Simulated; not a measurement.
Crystal: TlS.

```
CELL_PARAMETERS angstrom
3.59564 0.00000 0.00000
0.00000 3.59564 0.00000
0.00000 0.00000 3.59564
ATOMIC_POSITIONS crystal
Tl 0.50000 0.50000 0.50000
S 0.00000 0.00000 0.00000
```

The cell comes from a database or a generator and needn't be the stable form of this composition.

* Program: an electronic-structure code
* Task: relaxation of cell and atoms
* Functional: PBEsol
* Dispersion: D3(BJ)-ATM
* Potentials or basis: built-in PAW
* Cutoff: 420 eV (not typed: the program's choice for these potentials)
* k mesh: 7 × 7 × 7
* Occupations: fermi-dirac, width 0.05 eV
* Spin: no spin polarisation

At the start: volume 23.24 Å³/atom.

**Question.** Where does the relaxation end?

**Answer.** It ends after 5 steps and the volume is 20.79 Å³/atom (-10.6 %); space group Pm-3m (No. 221, to 0.05 Å).

Step by step:
```
step  energy change (eV)  largest force (eV/Å)  volume (Å³)
   1              0.0000                0.0000        46.49
   2             -0.0946                0.0000        40.90
   3             -0.0966                0.0000        41.74
   4             -0.0967                0.0000        41.57
   5             -0.0959                0.0000        41.57
```

Final structure:
```cif
data_structure
_symmetry_space_group_name_H-M 'P 1'
_symmetry_Int_Tables_number 1
_cell_length_a 3.4643
_cell_length_b 3.4643
_cell_length_c 3.4643
_cell_angle_alpha 90.000
_cell_angle_beta 90.000
_cell_angle_gamma 90.000
_cell_volume 41.57
loop_
_atom_site_label
_atom_site_type_symbol
_atom_site_fract_x
_atom_site_fract_y
_atom_site_fract_z
_atom_site_occupancy
Tl1 Tl 0.50000 0.50000 0.50000 1
S1 S 0.00000 0.00000 0.00000 1
```

Caveat: the plane-wave basis is chosen anew once the cell has moved, so the energies of steps on either side of that aren't comparable; pairwise dispersion overbinds metals, which lowers pressure and volume; the PAW data sets come from PBE, with cores solved anew for the run's functional, which leaves a small shift of forces and pressure.

Cost: the run behind this (2 atoms in its input) took 2.5 s of wall time on 2 threads of Intel Xeon 6975P-C (Granite Rapids), with a peak memory of 0.35 GiB. The command was `dft run input.yaml --threads 2 --pin off --max-ram 5632MiB --backend cpu --events-out ev --progress --plain --runs-dir out`. The host was shared, and the program was a development build.
